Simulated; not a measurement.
CoAgO2 (R-3m) from a database of computed structures was relaxed with 3 functionals in a PAW code, cell and atoms free, the symmetry of the start kept (meshes: PBE 8×8×8, r2SCAN 10×10×10, PBEsol 10×10×10). No spin polarisation and no zero-point or thermal motion.

The PBEsol result:
```cif
data_structure
_symmetry_space_group_name_H-M 'R-3m:H'
_symmetry_Int_Tables_number 166
_cell_length_a 2.8429
_cell_length_b 2.8429
_cell_length_c 18.3660
_cell_angle_alpha 90.000
_cell_angle_beta 90.000
_cell_angle_gamma 120.000
_cell_volume 128.55
loop_
_atom_site_label
_atom_site_type_symbol
_atom_site_symmetry_multiplicity
_atom_site_Wyckoff_symbol
_atom_site_fract_x
_atom_site_fract_y
_atom_site_fract_z
_atom_site_occupancy
Co1 Co 3 b 0.33333 0.66667 0.16667 1
Ag1 Ag 3 a 0.00000 0.00000 0.00000 1
O1 O 6 c 0.66667 0.33333 0.21816 1
```

The symmetry is R-3m (No. 166, trigonal); a = 2.843 Å, c = 18.366 Å in the conventional setting, 10.71 Å³ an atom. Co is surrounded by 6 O at 1.89 Å; Ag is surrounded by 2 O at 2.12 Å; O is surrounded by 3 Co at 1.89 Å and 1 Ag at 2.12 Å.

(1) Order the functionals by the relaxed volume, smallest first.
A. PBE
B. r2SCAN
C. PBEsol

(2) How does the cell change with r2SCAN?

(3) How does the cell change with PBE?

(4) Held at the r2SCAN cell, what mean stress does PBE find, and does its sign point to its own minimum?

Answers

(1) C (10.71 Å³/atom), B (10.87 Å³/atom), A (11.25 Å³/atom).

(2) a = 2.860 Å, c = 18.423 Å; the volume differs by +1.5 % from PBEsol's. Co has 6 O at 1.91 Å; Ag has 2 O at 2.12 Å; O has 3 Co at 1.91 Å and 1 Ag at 2.12 Å.

(3) a = 2.891 Å, c = 18.642 Å; the volume differs by +5.0 % from PBEsol's. Co is surrounded by 6 O at 1.92 Å; Ag is surrounded by 2 O at 2.15 Å; O is surrounded by 3 Co at 1.92 Å and 1 Ag at 2.15 Å.

(4) Yes. PBE +5.85 GPa, and its relaxed volume is +3.4 % from r2SCAN's. Compression counts positive, so a positive stress asks for a larger cell.

Wall-clock times with 4 atoms in the input: PBE band structure, 5.8 s; PBE relaxation, 21 s; PBEsol relaxation, 30 s; r2SCAN relaxation, 45 s. They ran on 2 threads of Arm Neoverse V2. Launch command: `dft run input.yaml --threads 2 --pin off --max-ram 2211MiB --backend cpu --events-out ev --progress --plain --runs-dir out`. The times give a sense of scale, and aren't a controlled comparison. The hosts were shared with other jobs. The program was a development build.
